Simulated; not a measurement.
Crystal: YSi.

```xyz
4
Lattice="2.1433 -5.2838 0.0000 2.1433 5.2838 0.0000 0.0000 0.0000 3.8337" Properties=species:S:1:pos:R:3 pbc="T T T"
Y     2.1433   -3.7977    0.9584
Y     2.1433    3.7977    2.8752
Si    2.1433   -0.7981    0.9584
Si    2.1433    0.7981    2.8752
```

The cell is a database's computed one.

| Item | Value |
| --- | --- |
| Program | unnamed code |
| Task | relaxation of cell and atoms |
| Functional | PBEsol |
| Potentials or basis | built-in PAW |
| Cutoff | 420 eV (not typed: the program's choice for these potentials) |
| k mesh | 7 × 7 × 7 |
| Occupations | fermi-dirac, width 0.05 eV |
| Spin | no spin polarisation |
| Hubbard terms | Y d U = 4 eV |

At the start: volume 21.71 Å³/atom.

**Question.** How do energy, volume and symmetry change on relaxing?

**Answer.** It ends after 6 steps and the volume is 22.30 Å³/atom (+2.7 %); space group Cmcm (No. 63, to 0.05 Å).

Step by step:
```tsv
step	energy change (eV)	largest force (eV/Å)	volume (Å³)
1	0.0000	0.1510	86.83
2	-0.0076	0.1585	90.79
3	-0.0184	0.0509	89.26
4	-0.0188	0.0203	89.25
5	-0.0190	0.0052	89.21
6	-0.0192	0.0052	89.21
```

Final structure:
```yaml
crystal:
  lattice:
    - [2.16441, -5.33198, 0.00000]
    - [2.16441, 5.33198, 0.00000]
    - [0.00000, 0.00000, 3.86486]
  atoms:
    - { symbol: Y, position: [0.85916, 0.14084, 0.25000] }
    - { symbol: Y, position: [0.14084, 0.85916, 0.75000] }
    - { symbol: Si, position: [0.57698, 0.42302, 0.25000] }
    - { symbol: Si, position: [0.42302, 0.57698, 0.75000] }
```

Caveat: the plane-wave basis is chosen anew once the cell has moved, so the energies of steps on either side of that aren't comparable; U without spin polarisation on a metal has little footing; the PAW data sets come from PBE, with cores solved anew for the run's functional, which leaves a small shift of forces and pressure; the U is typed as a test and isn't derived for this compound.

The PBEsol+U cell relaxation behind this (4 atoms in its input) took 10 s of wall time on 2 threads of AMD EPYC 9R45 (Zen 5), with a peak memory of 0.59 GiB. The command was `dft run input.yaml --threads 2 --pin off --max-ram 5632MiB --backend cpu --events-out ev --progress --plain --runs-dir out`. The host was shared, so the time is rough. The program was a development build.
